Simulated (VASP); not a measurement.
## MnI2 under changes of volume

One of the cells (34.752 Å³/atom); the others are scaled copies at fixed shape and fractional positions:

```
CELL_PARAMETERS angstrom
4.18755 0.00000 0.00000
-2.09378 3.62653 0.00000
0.00000 0.00000 6.86517
ATOMIC_POSITIONS crystal
I 0.66667 0.33333 0.75000
I 0.33333 0.66667 0.25000
Mn 0.00000 0.00000 0.00000
```

| Quantity | Value |
| --- | --- |
| Program | VASP 6.6.1 |
| Functional | PBE |
| Potentials or basis | VASP PAW PBE potentials, release 64 (I, Mn_pv) |
| Cutoff | 520 eV |
| k mesh | 7 × 7 × 4 |
| Occupations | fermi-dirac, width 0.05 eV |
| Spin | collinear spin, ferromagnetic start |
| Starting moments | [0.0, 0.0, 4.0] μB |

```tsv
volume (Å³/atom)	energy over the lowest point (meV/atom)	pressure (GPa)	gap on the mesh (eV)	largest force (eV/Å)
32.026	7.66	1.7	0.95	0.100
32.708	2.23	0.9	1.02	0.202
33.389	0.00	0.2	1.10	0.295
34.752	3.78	-1.0	1.22	0.462
35.433	?	?	?	?
36.115	16.68	-2.0	1.33	0.602
```

Question: What does the run at 35.433 Å³/atom give?

Answer: Energy over the lowest point 9.22 meV/atom; pressure -1.5 GPa; gap on the mesh 1.28 eV; largest force 0.534 eV/Å.

Worked out: A Birch-Murnaghan fit of order 3 (a polynomial in V^(-2/3)) to the other rows has its minimum at 33.57 Å³/atom with B0 = V·E''(V) = 32 GPa and B' = 4.6 at fixed shape and positions, which overstates the stiffness. It gives 9.21 meV/atom at 35.433 Å³/atom, against the run's 9.22, and -dE/dV = -1.5 GPa, against -1.5. A parabola through the other rows of the gap, of slope 2.8 eV per unit of ln V there, gives 1.28 eV, against the run's 1.28.

Energies are extrapolated to zero smearing.

Caveats: spin-orbit coupling is left out, which moves the levels of the heavy elements; an odd mesh through Γ misses points on the zone boundary, where band edges often lie; the cell's inner coordinates are idealised or old, which leaves forces on the atoms; this functional lacks dispersion, which binds the layers, so the pressure and a relaxed spacing across them are unreliable.

Cost: 6 timed runs behind this (PBE equation of state; inputs of 3 atoms) took 2.9 to 3.9 min of wall time each (median 3.4 min), on one MPI rank of Intel Xeon Platinum 8375C (Ice Lake). Launch command: `mpirun -np 1 vasp_std > vasp.out`. The hosts were shared with other jobs.
